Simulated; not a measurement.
Here is a calculation.

Contents of input.yaml:

```yaml
crystal:
  lattice:
    - [0.0, 2.732, 2.732]
    - [2.732, 0.0, 2.732]
    - [2.732, 2.732, 0.0]
  atoms:
    - { symbol: As, position: [0.5, 0.5, 0.5] }
    - { symbol: Sc, position: [0.0, 0.0, 0.0] }
hamiltonian:
  xc: pbesol
  pseudopotentials: { kind: paw }
kpoints:
  mp_grid: { grid: [6, 6, 6] }
scf:
  occupations: { method: fermi_dirac, width: 0.05 }
output:
  forces: true
  stress: true
elastic:
  mode: relaxed_ion
  stencil: two_point
```

Potentials or basis: built-in PAW.

Launch:

```console
$ dft run input.yaml --threads 2 --pin off --max-ram 5632MiB --backend cpu --events-out ev --progress --plain --runs-dir out
```

Q: Predict the elastic constants C11, C12, C44.

A: 174, 34, 33 GPa.

Q: What does it give for the Voigt bulk modulus?

A: 81 GPa.

Q: Predict the band gap on the k mesh.

A: None (metal or under the smearing width).

Q: Predict the pressure.

A: -2.5 GPa.

Elastic tensor in Voigt notation (GPa, in the Cartesian axes of the cell as first typed):
```
174  34  34   0   0   0
 34 174  34   0   0   0
 34  34 174   0   0   0
  0   0   0  33   0   0
  0   0   0   0  33   0
  0   0   0   0   0  33
```

Caveat: elastic constants of metals need much finer meshes, so these are rough; the PAW data sets come from PBE, with cores solved anew for the run's functional, which leaves a small shift of forces and pressure.

Run time: the PBEsol elastic-constant run behind this (2 atoms in its input) took 2.3 s of wall time on 2 threads of AMD EPYC 9R14 (Zen 4), with a peak memory of 0.46 GiB. The host was shared, so the time is rough. The program was a development build.
